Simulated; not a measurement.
Relaxed bulk HfSi, space group Pnma (No. 62):

```
CELL_PARAMETERS angstrom
6.86284 0.00000 0.00000
0.00000 3.77516 0.00000
0.00000 0.00000 5.22504
ATOMIC_POSITIONS crystal
Hf 0.17561 0.25000 0.12613
Hf 0.32439 0.75000 0.62613
Hf 0.67561 0.25000 0.37387
Hf 0.82439 0.75000 0.87387
Si 0.04286 0.25000 0.63906
Si 0.45714 0.75000 0.13906
Si 0.54286 0.25000 0.86094
Si 0.95714 0.75000 0.36094
```

Computed with DFT r2SCAN, scalar-relativistic, plane waves, PAW. Cutoff 500 eV, k spacing 0.19 to 0.25 Å⁻¹, dipole correction; no spin polarisation.

Slabs with different planes and terminations (top/bottom plane) are cut from it in 1×1 cells and relaxed. Each holds whole formula units counted by Hf and an excess Δn of Si (negative: a deficit); ΔE is its energy over those formula units in the bulk and the excess in the standard state of Si. The formation energy of HfSi is -1.717 eV a formula unit (uncorrected), so Δμ(Si) runs from -1.717 eV to 0 if no other compound intervenes.

```
                 slab A (Å²)  Δn(Si)  ΔE (eV)
  (100) Si/Si, Hf6Si8   19.73   +2.00    4.400
(011) Hf/Hf, Hf16Si12   44.24   -4.00   18.156
  (100) Hf/Si, Hf8Si8   19.73       0    6.706
 (100) Si/Si, Hf8Si10   19.73   +2.00    4.409
(011) Si/Hf, Hf16Si16   44.24       0   14.046
```

**Question.** Work out each slab's surface energy at the Si-rich and Si-poor ends.

**Answer.** γ = [ΔE − Δn·Δμ(Si)]/(2A) × 16.02 J/m² per eV/Å², the mean of both faces:

| slab | Si-rich (J/m²) | Si-poor (J/m²) |
| --- | --- | --- |
| (100) Si/Si, Hf6Si8 | 1.79 | 3.18 |
| (011) Hf/Hf, Hf16Si12 | 3.29 | 2.04 |
| (100) Hf/Si, Hf8Si8 | 2.72 | 2.72 |
| (100) Si/Si, Hf8Si10 | 1.79 | 3.18 |
| (011) Si/Hf, Hf16Si16 | 2.54 | 2.54 |

**Question.** Does the lowest surface change with the conditions?

**Answer.** Yes: among these slabs (100) Si/Si, Hf6Si8 is lowest at the Si-rich end and (011) Hf/Hf, Hf16Si12 at the Si-poor end. Their lines cross where (ΔE − Δn·Δμ)/A is equal, at Δμ(Si) = -0.98 eV, with γ = 2.58 J/m²; near there (011) Si/Hf, Hf16Si16 lies lower still.

Only the planes named were cut, so another facet can lie lower still. Reconstructions in larger cells weren't sought.

Time and hardware: 15 of the runs behind this (inputs of 2 to 32 atoms) needed 3 s to 48 min of wall time each (median 5 min), on 1 to 4 threads of various AMD EPYC, Arm Neoverse and Intel Xeon processors (where recorded). For example: r2SCAN single point (7 runs, 8 to 32 atoms), 13 s to 7 min each on 2 to 4 threads; r2SCAN cell relaxation (8 atoms), 5.9 min on 2 threads; r2SCAN relaxation (5 runs, 14 to 32 atoms), 8.7 to 48 min each on 2 to 4 threads. Each time covers all that its run computed. Some hosts were shared with other jobs. The program was a development build.
